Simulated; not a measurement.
Relaxed lattice of TiCo$_{3}$ against the functional

Method: plane-wave DFT with PAW (420 eV, 500 eV for r²SCAN). Each run relaxes cell and atoms to zero pressure from this start:

```yaml
crystal:
  lattice:
    - [3.61400, 0.00000, 0.00000]
    - [0.00000, 3.61400, 0.00000]
    - [0.00000, 0.00000, 3.61400]
  atoms:
    - { symbol: Ti, position: [0.00000, 0.00000, 0.00000] }
    - { symbol: Co, position: [0.00000, 0.50000, 0.50000] }
    - { symbol: Co, position: [0.50000, 0.00000, 0.50000] }
    - { symbol: Co, position: [0.50000, 0.50000, 0.00000] }
```

```json
{
 "Γ-centred k-mesh": "12×12×12",
 "occupation rule": "Gaussian smearing, 0.1 eV",
 "list of starting moments (μB, in atom order)": "-0.74 1.48 1.48 1.48",
 "check for lower electronic states after the SCF": "on"
}
```

Lengths are those of the conventional cell, space group Pm-3m.

Question: Order by relaxed volume, smallest first.
A. LDA
B. PBE
C. r2SCAN
D. PBEsol

Answer: A (10.63 Å³/atom), D (10.98 Å³/atom), C (11.54 Å³/atom), B (11.71 Å³/atom).

| functional | a (Å) | volume (Å³/atom) | gap on mesh (eV) |
| --- | --- | --- | --- |
| LDA | 3.490 | 10.63 | metal |
| PBEsol | 3.528 | 10.98 | metal |
| PBE | 3.605 | 11.71 | metal |
| r2SCAN | 3.587 | 11.54 | metal |

Cost: 4 runs of about 18 core-minutes in all, on Oxide Virtual Turin-like Processor (Zen 5) (shared hosts).